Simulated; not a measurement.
Runs of the program on CuO. The typed cell holds 8 atoms: a = 2.900 Å, b = 5.544 Å, c = 5.643 Å, α = 113.11°, β = 101.64°, γ = 92.01°.

```csv
task,level,U,cell,k mesh,cutoff (eV),hubbard projectors,double counting,mesh quality,gap on the mesh (eV),pressure (GPa),relaxed volume (Å³/atom),largest force (eV/Å)
relaxation of cell and atoms,BLYP+D3(BJ),-,relaxed,9 × 5 × 5,420,-,-,not flagged,none,0.0,(a),-
single point,PBE,-,as given,5 × 3 × 3,420,-,-,coarse,none,55.8,-,16.31
single point,PBE,-,as given,9 × 5 × 5,250,-,-,not flagged,none,59.2,-,16.09
relaxation of cell and atoms,PBEsol+U,Cu d U = 4.5 eV,relaxed,9 × 5 × 5,420,ortho-atomic (the default),fll (the default),not flagged,none,0.0,11.39,-
single point,PBE,-,as given,13 × 7 × 7,420,-,-,not flagged,none,55.8,-,16.29
```

Alike in all rows: potentials or basis built-in PAW; no spin polarisation; smearing fermi-dirac 0.05 eV.

**Question.** Fill in the values left out.

**Answer.** (a) 10.75.

Caveats: some runs use coarse meshes; the run has no spin polarisation; semilocal functionals often make such compounds metallic where correlation or magnetic order opens a gap, which also shifts bond lengths (some runs); the pressure on the cell as given is tens of GPa (some runs); forces of over 1 eV/Å show positions far from the minimum, so gaps and moduli don't describe the material at rest (some runs); the plane-wave basis is chosen anew once the cell has moved, so the energies of steps on either side of that aren't comparable (some runs); the PAW data sets come from PBE, with cores solved anew for the run's functional, which leaves a small shift of forces and pressure (some runs); pairwise dispersion overbinds metals, which lowers pressure and volume (some runs).

A gap of «none» marks a metal or a gap under the smearing width.

Wall-clock times with 8 atoms in the input: PBE single point (3 runs), 2.8 to 47 s each; BLYP+D3(BJ) cell relaxation, 5.3 min; PBEsol+U cell relaxation, 15 min. They ran on 4 threads of Arm Neoverse V2 or Intel Xeon 6975P-C (Granite Rapids). Launch command: `dft run input.yaml --threads 4 --pin off --max-ram 11264MiB --backend cpu --events-out ev --progress --plain --runs-dir out`. Each time covers all that its run computed. The hosts were shared, so the times are rough. The program was a development build.
